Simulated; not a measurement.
## Point defect: B interstitial in BP

These are results of DFT PBE, scalar-relativistic, plane waves, PAW, not measurements. Run with 420 eV cutoff, 2×2×2 k-mesh, shifted by half a step, Gaussian smearing of 0.01 eV, collinear spin in charge 0, +2 alone.

Host crystal, relaxed:

```
B P
1.0
     3.19974    0.00000    0.00000
    -1.59987    2.77106    0.00000
     0.00000    0.00000    5.30562
B P
2 2
Direct
  0.66667 0.33333 0.50038
  0.33333 0.66667 0.00038
  0.66667 0.33333 0.87462
  0.33333 0.66667 0.37462
```

Supercell of 48 atoms, rows in host cell vectors: 0 2 -1; 2 0 -1; -2 -2 -1. Atoms relax at the host's cell, keeping the symmetry that the supercell leaves at the site. The cell is small, so energies carry finite-size errors of tenths of an eV. The host's Kohn–Sham gap is 1.08 eV. Atoms are taken from and returned to the elements' standard states. Charged cells are corrected for image charges with the computed static dielectric tensor (mean 9.2) and aligned with the host's potential at far atoms (alignment terms reach 0.17 eV; the program doubts the alignment in some charges, where it is up to 0.17 eV). No band-filling term is added, and the Fermi level counts from the host's valence band top.

Defect: B interstitial set at (0.000, 0.000, 0.167) of the host cell. In charges +3, +2, +1, 0 some atom moved by up to 1.1 Å, so the relaxed defect can differ in kind from the start. Before relaxation its nearest neighbours are 3 B at 2.05 Å, 3 P at 2.15 Å, 3 P at 2.41 Å.

```json
{"charge": "+3", "E_f at the valence band top (eV)": "7.49", "over the neutral state (eV)": "1.42", "moment (μB)": "0.00", "largest move (Å)": "0.86", "atoms near the site": "3 B at 1.80 Å, 3 P at 2.09 Å"}
{"charge": "+2", "E_f at the valence band top (eV)": "6.04", "over the neutral state (eV)": "-0.04", "moment (μB)": "1.00", "largest move (Å)": "0.89", "atoms near the site": "3 B at 1.82 Å, 3 P at 2.06 Å"}
{"charge": "+1", "E_f at the valence band top (eV)": "5.39", "over the neutral state (eV)": "-0.69", "moment (μB)": "0.00", "largest move (Å)": "1.08", "atoms near the site": "3 B at 1.83 Å, 3 P at 1.97 Å"}
{"charge": "0", "E_f at the valence band top (eV)": "6.07", "over the neutral state (eV)": "0.00", "moment (μB)": "0.50", "largest move (Å)": "1.05", "atoms near the site": "3 B at 1.83 Å, 3 P at 1.98 Å"}
```

Among the charges computed the stable one is +1 at the valence band top, changing to 0 at 0.69 eV. In charge +3, +2 the extra carrier would gain by moving to a band edge of the host, so it isn't bound in the gap. In charge 0 the cell has partly filled bands: a level of the defect may be part filled, the carrier may sit in the host's bands, or levels may cross between the k points, so transitions that involve it are doubtful. Other sites of the defect weren't tried. Fractional moments come from partly filled bands of the small cell.

Run times: 7 of the runs behind this (inputs of 4 to 49 atoms) needed 0.82 s to 2.4 min of wall time each (median 38 s), on 1 to 8 threads of Arm Neoverse V1 or Intel Xeon Platinum 8259CL (Skylake/Cascade Lake), where recorded. Of these: PBE single point (48 atoms), 6.1 s on 4 threads; PBE relaxation (4 runs, 49 atoms), 38 s to 2.4 min each on 4 threads. Launch command of the longest: `dft run input.yaml --threads 4 --pin off --max-ram 10240MiB --backend cpu --events-out ev --progress --plain --runs-dir out`. Each time covers all that its run computed. Some machines were shared with other jobs. The program was a development build.
